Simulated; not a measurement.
**Band structure of Ba$_{2}$NF**

```
Ba N F
1.0
     2.01082    1.16095    6.67510
    -2.01082    1.16095    6.67510
     0.00000   -2.32190    6.67510
Ba N F
2 1 1
Direct
  0.75764 0.75764 0.75764
  0.24236 0.24236 0.24236
  0.50000 0.50000 0.50000
  0.00000 0.00000 0.00000
```

Atoms are numbered in the order listed.

Conventional cell: a = 4.022 Å, b = 4.022 Å, c = 20.025 Å, α = 90.00°, β = 90.00°, γ = 120.00°. Around Ba (atom 1) lie 3 N at 2.77 Å and 3 F at 2.95 Å. N (atom 3) is surrounded by 6 Ba at 2.77 Å. F (atom 4) is surrounded by 6 Ba at 2.95 Å.

Structure from Materials Project entry mp-1018096 (possibly hypothetical), not relaxed further.

No spin–orbit coupling, which matters for the heavy atoms here.

Computed with DFT, r2SCAN, all-electron LAPW, scalar-relativistic.

Numerical set-up: a Γ-centred 8×8×8 k mesh, Fermi–Dirac smearing of 0.02 eV, basis error target 0.5 meV/atom, no spin polarisation.

Points in fractions of the reciprocal vectors of this cell: Γ (0, 0, 0), T (0.5, 0.5, 0.5), H2 (0.813, 0.187, 0.5), H0 (0.5, -0.187, 0.187), L (0.5, 0, 0), S0 (0.343, -0.343, 0), S2 (0.657, 0, 0.343), F (0.5, 0, 0.5). The path joins them by straight lines in the order Γ–T–H2–H0–L–Γ–S0–S2–F; legs that retrace an earlier one aren't tabulated. Energies are in eV from the top of the valence band.

Q: List the levels at Γ between -20 and 4.5 eV.

A: -13.91, -12.18 (×2), -12.13, -12.08 (×2), -10.44, -5.64, -5.57 (×2), -1.08, -0.43 (×2), 2.11, 3.69, 3.85 (×2), 4.24.

Q: List the levels at L between -20 and 4.5 eV.

A: -14.03, -13.05, -12.56, -12.53, -12.46, -12.29, -10.46, -5.59, -5.53, -5.48, -0.71, -0.19, -0.05, 2.22, 3.14, 4.28.

Q: List the levels at H0 between -20 and 4.5 eV.

A: -13.93, -13.00, -12.97, -12.67, -12.39, -12.34, -10.33, -5.58, -5.56, -5.52, -0.35, -0.23, -0.09, 2.82, 3.25, 4.28.

Q: What is the band gap?

A: 1.23 eV, direct at F (0.5, 0, 0.5).

Time and hardware: the run behind this (4 atoms in its input) took 78 s (wall time) on one thread (processor not recorded). The command was `dft run input.yaml --threads 1 --pin off --max-ram 3072MiB --backend cpu --events-out ev --progress --plain --runs-dir out`. The program was a development build.
